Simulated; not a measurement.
# Hf₃Te₂: competing structures

Theory: DFT PBE, scalar-relativistic, plane waves, PAW. All cells share a 420 eV cutoff and Γ-centred k meshes spaced at most about 0.3 Å⁻¹ (about 0.25 or finer for metals, 2π included). No spin polarisation.

Formation energies are uncorrected and refer to the elements' standard structures at the same level.

These are static total energies at zero pressure. Only the structures computed here compete, so a lower one can exist. No dispersion correction is applied, so the spacing and binding between layers, chains or molecules are poorly described (I4/mmm, P4/mmm), and this can change margins and order among such cells. These runs have no spin–orbit coupling, which can matter for Hf and Te. The reference form of Te is held partly by dispersion forces, which this level lacks.

Invented guesses and database cells were relaxed alike, and ends that match in structure were merged. ΔE counts from the first row. Coordination counts Te atoms around Hf (those within 1.25 times the shortest such distance or 1.15 times the sum of covalent radii; the shortest distance is added where it is long for a bond; a slash parts the counts of unlike sites). The ends were matched against large subsets of the Crystallography Open Database and the Materials Project, so a missing match doesn't prove that a structure is unreported.

```csv
#,reached from,type and space group,atoms,Å³/atom,coordination,ΔE (meV/atom),gap on mesh (eV),in databases
1,a Materials Project cell,I4/mmm (No. 139),5,26.1,Hf 2/4,0,0.00,Materials Project
2,random cell,P-62m (No. 189),5,25.1,Hf 4,423,0.00,no match
3,corundum type (R-3c),R-3c (No. 167),10,25.1,Hf 4,497,0.00,no match
4,A-type sesquioxide type (P-3m1),P-3m1 (No. 164),5,24.2,Hf 5/6,555,0.00,no match
5,random cell,Pmmm (No. 47),5,26.2,Hf 4,735,0.00,no match
6,random cell,P4/mmm (No. 123),5,45.1,Hf 4/8 from 4.1 Å,1270,0.00,no match
```

The lowest: Space group I4/mmm (No. 139), tetragonal, a = 3.709 Å, c = 18.986 Å. Hf on a site of symmetry 4mm has 4 Te at 2.95 Å, 4 Hf at 3.13 Å, 1 Hf at 3.41 Å and 4 Hf at 3.71 Å; Hf on a site of symmetry 4/mmm is surrounded by 2 Te at 3.05 Å, 8 Hf at 3.13 Å and 4 Hf at 3.71 Å; Te is surrounded by 5 Hf at 2.95–3.05 Å. Its energy over the elements is −0.60 eV/atom. It lies below the elements, which doesn't yet make it stable against other compounds or structures. Materials Project cells can be hypothetical, and an observed structure of this formula, if there is one, may be missing.

```
Hf Te
1.0
    -1.85427    1.85427    9.49308
     1.85427   -1.85427    9.49308
     1.85427    1.85427   -9.49308
Hf Te
3 2
Cartesian
  0.0000 0.0000 17.2799
  0.0000 0.0000 1.7063
  0.0000 0.0000 9.4931
  0.0000 0.0000 6.4431
  0.0000 0.0000 12.5431
```

The second: Space group P-62m (No. 189), hexagonal, a = 6.171 Å, c = 3.798 Å. Hf is surrounded by 4 Te at 2.90 Å and 2 Hf at 3.13 Å; Te is surrounded by 6 Hf at 2.90 Å. Counting Te atoms around Hf, the first has Hf 2/4 and the second has Hf 4. Cells relaxed within their symmetry can be saddle points.

```cif
data_structure
_symmetry_space_group_name_H-M 'P 1'
_symmetry_Int_Tables_number 1
_cell_length_a 6.1710
_cell_length_b 6.1710
_cell_length_c 3.7980
_cell_angle_alpha 90.000
_cell_angle_beta 90.000
_cell_angle_gamma 120.000
_cell_volume 125.25
loop_
_atom_site_label
_atom_site_type_symbol
_atom_site_fract_x
_atom_site_fract_y
_atom_site_fract_z
_atom_site_occupancy
Hf1 Hf 0.70680 0.00000 0.00000 1
Hf2 Hf 0.00000 0.70680 0.00000 1
Hf3 Hf 0.29320 0.29320 0.00000 1
Te1 Te 0.33333 0.66667 0.50000 1
Te2 Te 0.66667 0.33333 0.50000 1
```

Some structure types and database cells were kept out of the candidates from the start, so a known form may be missing.
